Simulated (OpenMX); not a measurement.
# MgS (F-43m) in OpenMX: notebook

Runs on MgS. Level: LDA. Tasks: single point.

Program: OpenMX 3.8.5. These are calculated values, not measurements. Logs are shortened: lines on timing, memory, paths and dates and some standing lists are left out, and cuts for length are marked.

**1. The undisturbed crystal**

The structure is cubic, space group F-43m (No. 216). Conventional cell: a = 5.666 Å, b = 5.666 Å, c = 5.666 Å, α = 90.00°, β = 90.00°, γ = 90.00°. S (site symmetry -43m) is surrounded by 4 Mg at 2.45 Å. Mg (site symmetry -43m) is surrounded by 4 S at 2.45 Å.

The cell comes from a database or a generator and needn't be the stable form of this composition.

**2. Single point, LDA (atom 2 moved by [0.0, 0.0354, 0.0354] A)**

MgS.dat

```
System.CurrrentDirectory             ./
System.Name                          MgS
DATA.PATH                            ./DFT_DATA13
level.of.stdout                      1
level.of.fileout                     1
Species.Number                       2
<Definition.of.Atomic.Species
  S   S7.0-s2p2d1f1          S_CA13
  Mg  Mg7.0-s3p2d1           Mg_CA13
Definition.of.Atomic.Species>

Atoms.Number                         2
Atoms.SpeciesAndCoordinates.Unit     FRAC
<Atoms.SpeciesAndCoordinates
    1  S     0.2500000000    0.2500000000    0.2500000000   3.000  3.000
    2  Mg    0.0124792944    0.0000000000    0.0000000000   4.000  4.000
Atoms.SpeciesAndCoordinates>

Atoms.UnitVectors.Unit               Ang
<Atoms.UnitVectors
     0.0000000000    2.8331200468    2.8331200468
     2.8331200468    0.0000000000    2.8331200468
     2.8331200468    2.8331200468    0.0000000000
Atoms.UnitVectors>

scf.XcType                           LDA
scf.SpinPolarization                 off
scf.ElectronicTemperature            2500.0
scf.energycutoff                     700.0
scf.maxIter                          100
scf.EigenvalueSolver                 band
scf.Kgrid                            6 6 6
scf.Mixing.Type                      rmm-diisk
scf.Init.Mixing.Weight               0.05
scf.Min.Mixing.Weight                0.001
scf.Max.Mixing.Weight                0.3
scf.Mixing.History                   25
scf.Mixing.StartPulay                8
scf.criterion                        1.0e-8
MD.Type                              nomd
scf.eigen.lib                        lapack
scf.lapack.dste                      dstedc
scf.fixed.grid                       0.000000000000 0.000000000000 0.000000000000
```

Potentials or basis: OpenMX 2013 LDA set, S7.0-s2p2d1f1, Mg7.0-s3p2d1, grid cutoff 700 Ry.

The run is started by

```bash
$ openmx MgS.dat -nt 1 > MgS.std
```

MgS.out:

```text
Required cutoff energy (Ryd) for 3D-grids = 700.0000
      Used cutoff energy (Ryd) for 3D-grids = 753.0450, 753.0450, 753.0450
  Num. of grids of a-, b-, and c-axes = 54, 54, 54

  Num.Grid1.    54
  Num.Grid2.    54
  Num.Grid3.    54

  Cell_Volume =    306.917346182831 (Bohr^3)
  GridVol     =      0.001949127078 (Bohr^3)
  Cell vectors (bohr) of the grid cell (gtv)
    gtv_a =  0.000000000000,  0.099144825578,  0.099144825578
    gtv_b =  0.099144825578,  0.000000000000,  0.099144825578
    gtv_c =  0.099144825578,  0.099144825578,  0.000000000000
    |gtv_a| =  0.140211956971
    |gtv_b| =  0.140211956971
    |gtv_c| =  0.140211956971

***********************************************************

***********************************************************
                  SCF history at MD= 1
***********************************************************

   SCF=   1  NormRD=  1.000000000000  Uele= -13.513011902028
   SCF=   2  NormRD=  1.197551130828  Uele= -13.505489625877
   SCF=   3  NormRD=  1.156719896762  Uele= -13.502991648532
   SCF=   4  NormRD=  0.610792292758  Uele= -13.470121506958
   SCF=   5  NormRD=  0.378557063873  Uele= -13.461750856661
   SCF=   6  NormRD=  0.259827177169  Uele= -13.461452723396
   SCF=   7  NormRD=  0.184700534460  Uele= -13.463397771582
   SCF=   8  NormRD=  0.132165805388  Uele= -13.465595478248
   SCF=   9  NormRD=  0.003401605810  Uele= -13.472691410211
   SCF=  10  NormRD=  0.000591053466  Uele= -13.472316349119
   SCF=  11  NormRD=  0.000026535467  Uele= -13.472199430656
   SCF=  12  NormRD=  0.000005412014  Uele= -13.472203112236
   SCF=  13  NormRD=  0.000000418796  Uele= -13.472202972664
   SCF=  14  NormRD=  0.000000040104  Uele= -13.472202863076
   SCF=  15  NormRD=  0.000000002926  Uele= -13.472202882751
   SCF=  16  NormRD=  0.000000001781  Uele= -13.472202882637

***********************************************************
        Total energy (Hartree) at MD = 1
***********************************************************

  Uele.        -13.472202882637

  Ukin.         42.369433206174
  UH0.        -446.223186430284
  UH1.           0.018029086005
  Una.         -27.883437555186
  Unl.         -16.637905243375
  Uxc0.         -5.668404907802
  Uxc1.         -5.668404907802
  Ucore.       409.631929792209
[... 93 lines left out ...]
   12    0.19069569868344   0.19069569868344
   13    0.26842510168253   0.26842510168253
   [... 21 higher levels ...]

***********************************************************
                   Mulliken populations
***********************************************************

  Total spin moment (muB)   0.000000000

                    Up spin      Down spin     Sum           Diff
      1    S      3.120811420  3.120811420   6.241622840   0.000000000
      2   Mg      3.879188580  3.879188580   7.758377160   0.000000000

 Sum of MulP: up   =     7.00000 down          =     7.00000
              total=    14.00000 ideal(neutral)=    14.00000

  Decomposed Mulliken populations

    1    S          Up spin      Down spin     Sum           Diff
            multiple
  s           0    0.884074493  0.884074493   1.768148986   0.000000000
   sum over m      0.884074493  0.884074493   1.768148986   0.000000000
  s           1   -0.005269174 -0.005269174  -0.010538348   0.000000000
   sum over m     -0.005269174 -0.005269174  -0.010538348   0.000000000
   sum over m+mul  0.878805319  0.878805319   1.757610639   0.000000000
  px          0    0.763732515  0.763732515   1.527465029   0.000000000
  py          0    0.763701322  0.763701322   1.527402644   0.000000000
  pz          0    0.763701322  0.763701322   1.527402645   0.000000000
   sum over m      2.291135159  2.291135159   4.582270318   0.000000000
  px          1   -0.008774781 -0.008774781  -0.017549563   0.000000000
  py          1   -0.008784146 -0.008784146  -0.017568293   0.000000000
  pz          1   -0.008784148 -0.008784148  -0.017568295   0.000000000
   sum over m     -0.026343076 -0.026343076  -0.052686151   0.000000000
   sum over m+mul  2.264792083  2.264792083   4.529584167   0.000000000
  d3z^2-r^2   0    0.002140865  0.002140865   0.004281730   0.000000000
  dx^2-y^2    0    0.002141344  0.002141344   0.004282688   0.000000000
  dxy         0    0.004965762  0.004965762   0.009931523   0.000000000
  dxz         0    0.004965762  0.004965762   0.009931523   0.000000000
  dyz         0    0.004963026  0.004963026   0.009926053   0.000000000
   sum over m      0.019176759  0.019176759   0.038353517   0.000000000
   sum over m+mul  0.019176759  0.019176759   0.038353517   0.000000000
  f5z^2-3r^2  0   -0.000318080 -0.000318080  -0.000636159   0.000000000
  f5xz^2-xr^2 0   -0.008618341 -0.008618341  -0.017236683   0.000000000
  f5yz^2-yr^2 0   -0.008606504 -0.008606504  -0.017213008   0.000000000
  fzx^2-zy^2  0   -0.013584063 -0.013584063  -0.027168127   0.000000000
  fxyz        0   -0.000240937 -0.000240937  -0.000481874   0.000000000
  fx^3-3*xy^2 0   -0.005299165 -0.005299165  -0.010598330   0.000000000
  f3yx^2-y^3  0   -0.005295651 -0.005295651  -0.010591302   0.000000000
   sum over m     -0.041962742 -0.041962742  -0.083925483   0.000000000
   sum over m+mul -0.041962742 -0.041962742  -0.083925483   0.000000000

    2   Mg          Up spin      Down spin     Sum           Diff
            multiple
  s           0    0.257122929  0.257122929   0.514245859   0.000000000
   sum over m      0.257122929  0.257122929   0.514245859   0.000000000
  s           1    0.004970765  0.004970765   0.009941530   0.000000000
   sum over m      0.004970765  0.004970765   0.009941530   0.000000000
  s           2   -0.004840988 -0.004840988  -0.009681975   0.000000000
   sum over m     -0.004840988 -0.004840988  -0.009681975   0.000000000
   sum over m+mul  0.257252707  0.257252707   0.514505414   0.000000000
  px          0    1.001062798  1.001062798   2.002125597   0.000000000
  py          0    1.001060624  1.001060624   2.002121249   0.000000000
  pz          0    1.001060621  1.001060621   2.002121242   0.000000000
   sum over m      3.003184043  3.003184043   6.006368087   0.000000000
  px          1    0.142634433  0.142634433   0.285268865   0.000000000
  py          1    0.142533840  0.142533840   0.285067679   0.000000000
  pz          1    0.142533855  0.142533855   0.285067710   0.000000000
   sum over m      0.427702127  0.427702127   0.855404254   0.000000000
   sum over m+mul  3.430886170  3.430886170   6.861772341   0.000000000
  d3z^2-r^2   0    0.028098506  0.028098506   0.056197012   0.000000000
  dx^2-y^2    0    0.028126895  0.028126895   0.056253789   0.000000000
  dxy         0    0.044936284  0.044936284   0.089872568   0.000000000
  dxz         0    0.044936282  0.044936282   0.089872564   0.000000000
  dyz         0    0.044951736  0.044951736   0.089903472   0.000000000
   sum over m      0.191049703  0.191049703   0.382099406   0.000000000
   sum over m+mul  0.191049703  0.191049703   0.382099406   0.000000000

***********************************************************
       xyz-coordinates (Ang) and forces (Hartree/Bohr)
***********************************************************

<coordinates.forces
  2
    1     S     1.41656   1.41656   1.41656   0.000516028386  0.003782189732  0.003782188447
    2    Mg     0.00000   0.03536   0.03536  -0.000510834368 -0.003758291211 -0.003758289950
coordinates.forces>

***********************************************************
       Fractional coordinates of the final structure
***********************************************************

     1      S     0.25000000000000   0.25000000000000   0.25000000000000
     2     Mg     0.01247929440000   0.00000000000000  -0.00000000000000
```

It took 78 s on 1 thread of Arm Neoverse V1, shared host; peak memory 1.3 GiB.

The run converged, but some of its settings lie outside the range that counts as converged (typed here: scf.ElectronicTemperature = 2500; scf.eigen.lib = lapack; scf.lapack.dste = dstedc), so its numbers aren't taken as properties of the crystal.

Results:

```
Free energy      : -1362.2551 eV
Largest force    : 0.276 eV/Å
Mulliken charges : S -0.24; Mg +0.24 e
```

Caveat: Mulliken charges move with the basis; the shifted mesh misses Γ and other band edges, so no gap is listed; the basis of atomic orbitals isn't converged, which shifts pressures, moduli and gaps.

[end of part 1 of 2]
